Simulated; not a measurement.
The calculation used DFT PBE, scalar-relativistic, plane waves, PAW. All cells share a 420 eV cutoff and Γ-centred k meshes spaced at most 0.3 Å⁻¹ (0.19 for metals, 2π included).

These are static lattice energies at zero pressure. The comparison covers the computed candidates alone. For metals, differences of a few meV/atom aren't resolved. Spin–orbit coupling is left out. No run with spin kept a moment.

7 distinct structures were compared, and only named types are asked about.

Q: Which is lower for NbTe₂, the tetragonal zirconia or the fluorite structure, and by how much?

A: The tetragonal zirconia structure, by 29 meV/atom. It takes 27.3 Å³/atom against 26.9.

Q: Which is lower for NbTe₂, the cubic Laves (C15) or the fluorite structure, and by how much?

A: The fluorite structure, by 1278 meV/atom. It takes 26.9 Å³/atom against 25.6.

Q: Which is lower for NbTe₂, the rutile or the tetragonal zirconia structure, and by how much?

A: The rutile structure, by 255 meV/atom. It takes 29.1 Å³/atom against 27.3.

Cost: 10 of the runs behind this (PBE cell relaxation) took 5.4 s to 5.2 min of wall time each (median 2 min), on 1 to 4 threads of various Arm Neoverse and Intel Xeon processors (where recorded). Some hosts were shared, so the times are rough. The program was a development build.
